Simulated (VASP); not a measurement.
In2Ag:

```
In Ag
1.0
    -3.43450    3.43450    2.80200
     3.43450   -3.43450    2.80200
     3.43450    3.43450   -2.80200
In Ag
4 2
Direct
  0.34200 0.15800 0.50000
  0.84200 0.34200 0.18400
  0.65800 0.84200 0.50000
  0.15800 0.65800 0.81600
  0.25000 0.25000 0.00000
  0.75000 0.75000 0.00000
```

| Quantity | Value |
| --- | --- |
| Program | VASP 6.6.1 |
| Task | single point |
| Functional | PBE |
| Potentials or basis | VASP PAW PBE potentials, release 64 (In_d, Ag) |
| Cutoff | 520 eV |
| k mesh | 6 × 6 × 6 |
| Occupations | fermi-dirac, width 0.05 eV |
| Spin | no spin polarisation |

On this cell: pressure 3.5 GPa; largest force 0.212 eV/Å; band gap on the k mesh none (metal or under the smearing width).

The same run follows on a disturbed copy (atoms moved at random, drawn with an rms of 0.05 Å):

```
CELL_PARAMETERS angstrom
-3.43450 3.43450 2.80200
3.43450 -3.43450 2.80200
3.43450 3.43450 -2.80200
ATOMIC_POSITIONS crystal
In 0.34462 0.15794 0.49698
In 0.83921 0.34245 0.18128
In 0.65349 0.83811 0.49180
In 0.14855 0.65766 0.81240
Ag 0.24987 0.25326 0.99733
Ag 0.75322 0.74774 0.00336
```

Problem. What changes?

Solution. The energy (extrapolated to zero smearing) moves by +2.0 meV/atom; pressure 3.6 GPa; largest force 0.310 eV/Å; band gap on the k mesh none (metal or under the smearing width).

Forces on the atoms (eV/Å):
```
In  -0.068  0.138 -0.016
In   0.033  0.244 -0.059
In   0.292 -0.002 -0.016
In  -0.290 -0.015  0.107
Ag  -0.029 -0.107 -0.150
Ag   0.062 -0.259  0.134
```

Stress tensor (GPa, compression positive):
```
 3.81 -0.06 -0.05
-0.06  3.42 -0.05
-0.05 -0.05  3.42
```

Of two timed runs behind this (PBE single point; inputs of 6 atoms), the shorter needed 2.9 min of wall time and the longer 8.4 min, on one MPI rank of Intel Xeon Platinum 8488C (Sapphire Rapids). Launch command: `mpirun -np 1 vasp_std > vasp.out`. The hosts were shared with other jobs, which can slow a run.
